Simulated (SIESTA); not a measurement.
MnPt:

```xyz
2
Lattice="2.8300 0.0000 0.0000 0.0000 2.8300 0.0000 0.0000 0.0000 3.6600" Properties=species:S:1:pos:R:3 pbc="T T T"
Pt    1.4150    1.4150    1.8300
Mn    0.0000    0.0000    0.0000
```

Base run:

```yaml
Program: SIESTA 5.4.2
Functional: PBEsol
Potentials_or_basis: PseudoDojo 0.4 standard (PBEsol files)
Basis: DZP (energy shift 0.003 Ry; two zetas on semicore shells)
Grid_cutoff: 800 Ry
Energy_shift: 0.003 Ry
k_mesh: 9 × 9 × 7
Occupations: fermi-dirac, width 0.05 eV
Spin: collinear spin, zero start
Starting_moments: "[0.0, 0.0] μB"
```

Its results: band gap on the k mesh none (metal or under the smearing width); pressure -28.5 GPa; net moment 0.00 μB per cell.

Question: The run is repeated on the same cell with these changes: spin from collinear spin, zero start to collinear spin, ferromagnetic start; moments at the start from [0.0, 0.0] to [0.0, 4.0]. What comes out?

Answer: Band gap on the k mesh none (metal or under the smearing width); pressure -3.0 GPa; net moment 4.21 μB per cell; site moments Pt +0.18; Mn +4.03 μB.

Caveats: short orbitals over semicore shells can move pressures by several GPa; the basis of atomic orbitals isn't converged, which shifts pressures, moduli and gaps; the pressure on the cell as given is tens of GPa (some runs).

Of two timed runs behind this (PBEsol single point; inputs of 2 atoms), the shorter took 82 s of wall time and the longer 98 s, on one thread of Arm Neoverse V2. Launch command of the longer: `siesta < MnPt.fdf > MnPt.out 2>&1`. The hosts were shared with other jobs.
